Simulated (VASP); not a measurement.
# CuCl2 (P4/mmm) in VASP: reference runs, part 2 of 2

VASP 6.6.1. Earlier steps stand in the parts before.

## (5) Equation of state, PBEsol, 28.82 Å³/atom (volume scaled by 0.98)

The input, INCAR:

```
ALGO     = Normal         # electronic algorithm
EDIFF    = 1E-7           # SCF threshold, eV
ENCUT    = 520            # plane-wave cutoff, eV
GGA      = PS             # functional
ISIF     = 2              # what is computed and relaxed
ISMEAR   = -1             # smearing method
LASPH    = True           # aspherical terms in the spheres
LCHARG   = False          # write CHGCAR
LREAL    = False          # projectors in reciprocal space
LWAVE    = False          # write WAVECAR
NBANDS   = 20             # bands
NELM     = 60             # most SCF steps
PREC     = Accurate       # precision mode
SIGMA    = 0.05           # smearing width, eV
```

The input, KPOINTS:

```
k-points
0
Gamma
  6 6 6
```

The input, POSCAR:

```
CuCl2
1.0
    4.4903071663      0.0000000000      0.0000000000
    0.0000000000      4.4903071663      0.0000000000
    0.0000000000      0.0000000000      4.2887331940
Cu Cl
1 2
Direct
    0.0000000000      0.0000000000      0.0000000000
    0.0000000000      0.5000000000      0.0000000000
    0.5000000000      0.0000000000      0.0000000000
```

Launch:

```bash
$ cat potpaw_PBE.64/Cu/POTCAR potpaw_PBE.64/Cl/POTCAR > POTCAR
$ mpirun -np 1 vasp_std > vasp.out
```

It converged, with:

```yaml
Free_energy: -9.0805 eV
Pressure: -0.9 GPa
Band_gap_on_the_k_mesh: none (metal or under the smearing width)
```

Caveat: the PAW data sets were made with another functional, which shifts forces and pressure a little; this functional lacks dispersion, which binds the layers, so the pressure and a relaxed spacing across them are unreliable; an odd number of electrons without spin polarisation forces a metal; a magnetic or distorted state may lie lower; the run has no spin polarisation; semilocal functionals often make such compounds metallic where correlation or magnetic order opens a gap, which also shifts bond lengths.

## (6) Equation of state, PBEsol, 30.00 Å³/atom (volume scaled by 1.02)

INCAR is that of step 5.

KPOINTS is that of step 5.

The input, POSCAR:

```
CuCl2
1.0
    4.5505869387      0.0000000000      0.0000000000
    0.0000000000      4.5505869387      0.0000000000
    0.0000000000      0.0000000000      4.3463069525
Cu Cl
1 2
Direct
    0.0000000000      0.0000000000      0.0000000000
    0.0000000000      0.5000000000      0.0000000000
    0.5000000000      0.0000000000      0.0000000000
```

Potentials or basis: VASP PAW PBE potentials, release 64 (Cu, Cl).

Launch:

```bash
$ cat potpaw_PBE.64/Cu/POTCAR potpaw_PBE.64/Cl/POTCAR > POTCAR
$ mpirun -np 1 vasp_std > vasp.out
```

Results (log left out):

```
Free energy            : -9.0471 eV
Pressure               : -2.2 GPa
Band gap on the k mesh : none (metal or under the smearing width)
```

Caveat: the PAW data sets were made with another functional, which shifts forces and pressure a little; this functional lacks dispersion, which binds the layers, so the pressure and a relaxed spacing across them are unreliable; an odd number of electrons without spin polarisation forces a metal; a magnetic or distorted state may lie lower; the run has no spin polarisation; semilocal functionals often make such compounds metallic where correlation or magnetic order opens a gap, which also shifts bond lengths.

## (7) Equation of state, PBEsol, 30.59 Å³/atom (volume scaled by 1.04)

INCAR is that of step 6.

KPOINTS is that of step 6.

The input, POSCAR:

```
CuCl2
1.0
    4.5801370326      0.0000000000      0.0000000000
    0.0000000000      4.5801370326      0.0000000000
    0.0000000000      0.0000000000      4.3745305158
Cu Cl
1 2
Direct
    0.0000000000      0.0000000000      0.0000000000
    0.0000000000      0.5000000000      0.0000000000
    0.5000000000      0.0000000000      0.0000000000
```

Launch:

```bash
$ cat potpaw_PBE.64/Cu/POTCAR potpaw_PBE.64/Cl/POTCAR > POTCAR
$ mpirun -np 1 vasp_std > vasp.out
```

It converged, with:

* Free energy: -9.0207 eV
* Pressure: -2.6 GPa
* Band gap on the k mesh: none (metal or under the smearing width)

Caveat: the PAW data sets were made with another functional, which shifts forces and pressure a little; this functional lacks dispersion, which binds the layers, so the pressure and a relaxed spacing across them are unreliable; an odd number of electrons without spin polarisation forces a metal; a magnetic or distorted state may lie lower; the run has no spin polarisation; semilocal functionals often make such compounds metallic where correlation or magnetic order opens a gap, which also shifts bond lengths.

## (8) Equation of state, PBEsol, 31.18 Å³/atom (volume scaled by 1.06)

INCAR is that of step 7.

KPOINTS is that of step 7.

The input, POSCAR:

```
CuCl2
1.0
    4.6093106665      0.0000000000      0.0000000000
    0.0000000000      4.6093106665      0.0000000000
    0.0000000000      0.0000000000      4.4023945187
Cu Cl
1 2
Direct
    0.0000000000      0.0000000000      0.0000000000
    0.0000000000      0.5000000000      0.0000000000
    0.5000000000      0.0000000000      0.0000000000
```

Launch:

```bash
$ cat potpaw_PBE.64/Cu/POTCAR potpaw_PBE.64/Cl/POTCAR > POTCAR
$ mpirun -np 1 vasp_std > vasp.out
```

Results (log left out):

| Quantity | Value |
| --- | --- |
| Free energy | -8.9888 eV |
| Pressure | -3.2 GPa |
| Band gap on the k mesh | none (metal or under the smearing width) |

Caveat: the PAW data sets were made with another functional, which shifts forces and pressure a little; this functional lacks dispersion, which binds the layers, so the pressure and a relaxed spacing across them are unreliable; an odd number of electrons without spin polarisation forces a metal; a magnetic or distorted state may lie lower; the run has no spin polarisation; semilocal functionals often make such compounds metallic where correlation or magnetic order opens a gap, which also shifts bond lengths.

## (9) Single point, PBEsol (atoms moved at random, drawn with an rms of 0.05 Å)

INCAR is that of step 8.

KPOINTS is that of step 8.

The input, POSCAR:

```
CuCl2
1.0
    4.5206480000      0.0000000000      0.0000000000
    0.0000000000      4.5206480000      0.0000000000
    0.0000000000      0.0000000000      4.3177120000
Cu Cl
1 2
Direct
   -0.0088300000      0.0002340000      0.0105820000
    0.0086820000      0.5000540000      0.0000230000
    0.5074080000      0.0076100000      0.0008160000
```

Potentials or basis: VASP PAW PBE potentials, release 64 (Cu, Cl).

Launch:

```bash
$ cat potpaw_PBE.64/Cu/POTCAR potpaw_PBE.64/Cl/POTCAR > POTCAR
$ mpirun -np 1 vasp_std > vasp.out
```

OUTCAR:

```text
EDIFF = 1E-7
   ENCUT = 520
   GGA = PS
   ISIF = 2
   ISMEAR = -1
   LASPH = True
   LREAL = False
   NELM = 60
   PREC = Accurate

 ion  position               nearest neighbor table
   1  0.991  0.000  0.011-   3 2.19   2 2.26   2 2.26   3 2.33
   2  0.009  0.500  0.000-   1 2.26   1 2.26
   3  0.507  0.008  0.001-   1 2.19   1 2.33

  LATTYP: Found a simple tetragonal cell.
 ALAT       =     4.5206480000
 C/A-ratio  =     0.9551090906

[... 745 lines left out ...]

  FORCE on cell =-STRESS in cart. coord.  units (eV):
  Direction    XX          YY          ZZ          XY          YZ          ZX
  --------------------------------------------------------------------------------------
  -------------------------------------------------------------------------------------
  Total       -1.0040469     -1.3506403      0.0171588     -0.0131791     -0.0019444      0.0198063
  in kB      -18.2309596    -24.5242224      0.3115610     -0.2392995     -0.0353062      0.3596331
  external PRESSURE =     -14.1478737 kB  Pullay stress =       0.0000000 kB

 VOLUME and BASIS-vectors are now :
 -----------------------------------------------------------------------------
  energy-cutoff  :      520.00
  volume of cell :       88.24
      direct lattice vectors                 reciprocal lattice vectors
     4.520648000  0.000000000  0.000000000     0.221207225  0.000000000  0.000000000
     0.000000000  4.520648000  0.000000000     0.000000000  0.221207225  0.000000000
     0.000000000  0.000000000  4.317712000     0.000000000  0.000000000  0.231604146

 POSITION                                       TOTAL-FORCE (eV/Angst)
 -----------------------------------------------------------------------------------
      4.48073      0.00106      0.04569         0.455448     -0.042333      0.020862
      0.03925      2.26057      0.00010         0.075632      0.057941     -0.010419
      2.29381      0.03440      0.00352        -0.531080     -0.015608     -0.010443
 -----------------------------------------------------------------------------------
    total drift:                               -0.000237      0.000076     -0.000832

  FREE ENERGIE OF THE ION-ELECTRON SYSTEM (eV)
  ---------------------------------------------------
  free  energy   TOTEN  =        -9.0512865582 eV

  energy  without entropy=       -9.0233615395  energy(sigma->0) =       -9.03732405
```

OSZICAR:

```text
N       E                     dE             d eps       ncg     rms          rms(c)
DAV:   1     0.206483562194E+03    0.20648E+03   -0.10583E+04  4480   0.121E+03
DAV:   2     0.170266024165E+02   -0.18946E+03   -0.17677E+03  4812   0.281E+02
DAV:   3    -0.101497614706E+02   -0.27176E+02   -0.26591E+02  5944   0.113E+02
DAV:   4    -0.113901561734E+02   -0.12404E+01   -0.12357E+01  5624   0.253E+01
DAV:   5    -0.114458343558E+02   -0.55678E-01   -0.55649E-01  6652   0.530E+00    0.116E+01
DAV:   6    -0.110897456209E+02    0.35609E+00   -0.27607E+01  5524   0.114E+02    0.104E+01
DAV:   7    -0.903747023802E+01    0.20523E+01   -0.70117E+00  5620   0.804E+01    0.284E+00
DAV:   8    -0.905054344231E+01   -0.13073E-01   -0.77835E-01  5464   0.537E+00    0.119E+00
DAV:   9    -0.905067005197E+01   -0.12661E-03   -0.39804E-02  6008   0.174E+00    0.468E-01
DAV:  10    -0.905107130342E+01   -0.40125E-03   -0.44271E-03  6168   0.713E-01    0.153E-01
DAV:  11    -0.905110662827E+01   -0.35325E-04   -0.30708E-04  6644   0.364E-01    0.106E-01
DAV:  12    -0.905139757218E+01   -0.29094E-03   -0.70016E-04  5404   0.651E-01    0.101E-01
DAV:  13    -0.905130683750E+01    0.90735E-04   -0.61376E-04  5888   0.738E-01    0.422E-02
DAV:  14    -0.905128501179E+01    0.21826E-04   -0.63513E-05  6780   0.205E-01    0.167E-02
DAV:  15    -0.905128576785E+01   -0.75606E-06   -0.94961E-06  5900   0.287E-02    0.512E-03
DAV:  16    -0.905128660134E+01   -0.83349E-06   -0.24345E-06  5012   0.151E-02    0.436E-03
DAV:  17    -0.905128655818E+01    0.43161E-07   -0.19859E-07  4732   0.847E-03
   1 F= -.90512866E+01 E0= -.90373240E+01  d E =-.279250E-01
```

Results:

```
Free energy            : -9.0513 eV
Pressure               : -1.4 GPa
Largest force          : 0.531 eV/Å
Band gap on the k mesh : none (metal or under the smearing width)
```

Forces on the atoms (eV/Å):
```
Cu   0.455 -0.042  0.021
Cl   0.076  0.058 -0.010
Cl  -0.531 -0.016 -0.010
```

Levels at points of the mesh, in eV from the Fermi level:
```tsv
k point	band 10	band 11	band 12	band 13	band 14	band 15
(0.00, 0.00, 0.00)	-1.55	-0.83	-0.69	-0.68	2.65	6.31
(0.50, 0.00, 0.00)	-1.44	-0.81	-0.53	-0.34	5.89	7.66
(0.00, 0.50, 0.00)	-1.38	-0.84	-0.55	-0.35	5.91	7.66
(0.50, 0.50, 0.00)	-0.33	-0.32	0.17	1.77	6.66	7.70
(0.00, 0.00, 0.50)	-1.44	-1.14	-0.66	-0.65	3.44	6.78
(0.50, 0.00, 0.50)	-1.46	-0.64	-0.56	-0.50	5.59	7.18
(0.00, 0.50, 0.50)	-1.50	-0.66	-0.57	-0.52	5.59	7.23
(0.50, 0.50, 0.50)	-0.54	-0.53	0.19	1.78	4.20	7.67
```

Caveat: the PAW data sets were made with another functional, which shifts forces and pressure a little; an odd number of electrons without spin polarisation forces a metal; a magnetic or distorted state may lie lower; the run has no spin polarisation; semilocal functionals often make such compounds metallic where correlation or magnetic order opens a gap, which also shifts bond lengths.

## (10) Equation of state, PBEsol

No new run: the results of the series are fitted here.

What came out:

| Quantity | Value |
| --- | --- |
| Equilibrium volume | 28.17 Å³/atom |
| Bulk modulus at fixed shape and positions | 39 GPa |
| Pressure derivative of the bulk modulus | 4.8 |

Energy against volume, from the lowest point:
| volume (Å³/atom) | energy (meV/atom) |
| --- | --- |
| 27.648 | 1.20 |
| 28.236 | 0.00 |
| 28.824 | 1.78 |
| 29.413 | 6.19 |
| 30.001 | 12.92 |
| 30.589 | 21.73 |
| 31.177 | 32.34 |

Caveat: the cell was scaled at fixed shape and fractional positions, which overstates the stiffness of a crystal with free parameters, most of all of layers and chains; the PAW data sets were made with another functional, which shifts forces and pressure a little; this functional lacks dispersion, which binds the layers, so the pressure and a relaxed spacing across them are unreliable; the run has no spin polarisation.

## (11) The runs side by side

| task | cell | gap on the mesh (eV) | pressure (GPa) |
| --- | --- | --- | --- |
| single point | as given | none | -1.6 |
| single point | atoms moved at random, drawn with an rms of 0.05 Å | none | -1.4 |
| equation of state | as given | - | - |

Alike in all rows: level PBEsol; potentials or basis VASP PAW PBE potentials, release 64 (Cu, Cl); no spin polarisation; k mesh 6 × 6 × 6; cutoff (eV) 520; smearing fermi-dirac 0.05 eV.

Caveats: the PAW data sets were made with another functional, which shifts forces and pressure a little; the run has no spin polarisation; this functional lacks dispersion, which binds the layers, so the pressure and a relaxed spacing across them are unreliable (some runs); an odd number of electrons without spin polarisation forces a metal (some runs); a magnetic or distorted state may lie lower (some runs); semilocal functionals often make such compounds metallic where correlation or magnetic order opens a gap, which also shifts bond lengths (some runs); the cell was scaled at fixed shape and fractional positions, which overstates the stiffness of a crystal with free parameters, most of all of layers and chains (some runs).

Absolute energies hang on the potentials; compare differences alone.
